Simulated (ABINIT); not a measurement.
Input of an ABINIT 10.8.3 (patched build) run:

Contents of run.abi:

```
# Pseudopotentials
pp_dirpath "./"
pseudos "Y.upf, Si.upf"

# Structure
acell 5.7019291943 5.7019291943 3.83365494 Angstrom
rprim
     0.3758901491    -0.9266642303     0.0000000000
     0.3758901491     0.9266642303     0.0000000000
     0.0000000000     0.0000000000     1.0000000000
ntypat 2
znucl 39 14
natom 4
typat 1 1 2 2
xred
     0.8593721800     0.1406278200     0.2500000000
     0.1406278200     0.8593721800     0.7500000000
     0.5755238800     0.4244761200     0.2500000000
     0.4244761200     0.5755238800     0.7500000000
chkprim 0
chksymtnons 0
tolsym 1.0e-6

# Plane-wave basis
ecut 30.0

# k points
kptopt 1
ngkpt 5 5 5
nshiftk 1
shiftk 0.0 0.0 0.0

# Exchange and correlation
ixc -116133

# Bands and occupations
nband 19
occopt 3
tsmear 0.05 eV

# SCF cycle
nstep 100
tolvrs 1.0e-10

# Output
iomode 3
prtwf 0
prtden 0
prteig 0
prtebands 0
enunit 1
```

Potentials or basis: PseudoDojo NC SR PBEsol v0.4.1 standard.

Run with:

```sh
$ abinit run.abi > log 2>&1
```

Q: Predict the band gap on the k mesh.

A: None (metal or under the smearing width).

Q: Estimate the pressure.

A: -3.1 GPa.

Q: Predict the largest force.

A: 0.078 eV/Å.

Stress tensor (GPa, compression positive):
```
-3.72  0.00  0.00
 0.00 -3.52  0.00
 0.00  0.00 -2.21
```

Caveat: the cutoff is short for stress, so the pressure is rough.

The PBEsol single point behind this (4 atoms in its input) took 85 s of wall time on one thread of Arm Neoverse V2. The host was shared with other jobs, which can slow a run.
